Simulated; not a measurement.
## Ti2Ag under changes of volume

One of the cells (17.095 Å³/atom); the others are scaled copies at fixed shape and fractional positions:

```
Ag Ti
1.0
    -1.47266    1.47266    5.91196
     1.47266   -1.47266    5.91196
     1.47266    1.47266   -5.91196
Ag Ti
1 2
Direct
  0.00000 0.00000 0.00000
  0.67151 0.67151 0.00000
  0.32849 0.32849 0.00000
```

The cell comes from a database or a generator and needn't be the stable form of this composition.

- Program: an electronic-structure code
- Functional: LDA
- Potentials or basis: all-electron LAPW, scalar-relativistic
- Cutoff: 218 eV (chosen from the basis error)
- Basis error allowed: 0.002 eV/atom
- k mesh: 13 × 13 × 13
- Occupations: fermi-dirac, width 0.05 eV
- Spin: no spin polarisation

| volume (Å³/atom) | energy over the lowest point (meV/atom) | pressure (GPa) | largest force (eV/Å) |
| --- | --- | --- | --- |
| 16.070 | 0.00 | -0.3 | 0.091 |
| 16.412 | 3.58 | -3.0 | 0.050 |
| 16.753 | 12.73 | -5.5 | 0.009 |
| 17.095 | ? | ? | ? |
| 17.437 | 45.41 | -9.7 | 0.074 |
| 17.779 | 67.96 | -11.4 | 0.115 |
| 18.121 | 94.05 | -13.0 | 0.156 |

**Question.** What does the run at 17.095 Å³/atom give?

**Answer.** Energy over the lowest point 26.86 meV/atom; pressure -7.7 GPa; largest force 0.033 eV/Å.

Worked out: A Birch-Murnaghan fit of order 3 (a polynomial in V^(-2/3)) to the other rows has its minimum at 16.04 Å³/atom, just outside them, with B0 = V·E''(V) = 138 GPa and B' = 4.3 at fixed shape and positions, which overstates the stiffness. It gives 26.84 meV/atom at 17.095 Å³/atom, against the run's 26.86, and -dE/dV = -7.7 GPa, against -7.7.

Energies are extrapolated to zero smearing.

Run times: 7 timed runs behind this (LDA single point; inputs of 3 atoms) took 29 to 35 s of wall time each (median 32 s), on 2 threads of Intel Xeon Platinum 8488C (Sapphire Rapids). Launch command: `dft run input.yaml --threads 2 --pin off --max-ram 8192MiB --backend cpu --events-out ev --progress --plain --runs-dir out`. The hosts were shared with other jobs. The program was a development build.
